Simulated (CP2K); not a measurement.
AgI:

```xyz
2
Lattice="4.3621 0.0000 0.0000 2.1811 3.7777 0.0000 2.1811 1.2592 3.5617" Properties=species:S:1:pos:R:3 pbc="T T T"
I     4.3621    2.5185    1.7808
Ag    0.0000    0.0000    0.0000
```

Measurements of this composition are mostly on another form, of space group No. 229.

Program: CP2K 2026.2. Alike in all runs: task band structure; no spin polarisation; cell as given; k mesh 8 × 8 × 8.

Q: Order these runs on this cell by their pressure, lowest first.
A. level LDA; potentials or basis GTH_POTENTIALS I GTH-PADE-q7, Ag GTH-PADE-q11; TZVP-MOLOPT-PBE-GTH basis; smearing fermi-dirac 0.05 eV; EPS_DEFAULT 1.0E-9; NGRIDS 4; points a segment of the path (NPOINTS) 8; CUTOFF of the grids 450 Ry
B. level PBEsol; potentials or basis POTENTIAL_UZH I GTH-PBE-q7, Ag GTH-PBE-q11; TZVP-MOLOPT-PBE-GTH basis; smearing fermi-dirac 0.1 eV; EPS_DEFAULT 1.0E-9; NGRIDS 5; points a segment of the path (NPOINTS) 10; CUTOFF of the grids 450 Ry
C. level r2SCAN; potentials or basis POTENTIAL_UZH I GTH-SCAN-q7, Ag GTH-SCAN-q11; TZVP-MOLOPT-SCAN-GTH basis; smearing fermi-dirac 0.05 eV; EPS_DEFAULT 1.0E-10; NGRIDS 5; points a segment of the path (NPOINTS) 10; CUTOFF of the grids 675 Ry

A: A (-5.0 GPa), B (-2.6 GPa), C (-0.2 GPa).

Caveats: the basis of atomic orbitals isn't converged, which shifts pressures, moduli and gaps; the potentials were made for another functional, which shifts forces and pressure (some runs).

Wall times with 2 atoms in the input: LDA band structure, 37 s; PBEsol band structure, 38 s; r2SCAN band structure, 91 s. They ran on one thread of Arm Neoverse V1. Launch command: `OMP_NUM_THREADS=1 cp2k.psmp -i agi_bands.inp -o agi_bands.out`. The times give a sense of scale, and aren't a controlled comparison. The hosts were shared with other jobs, which can slow a run.
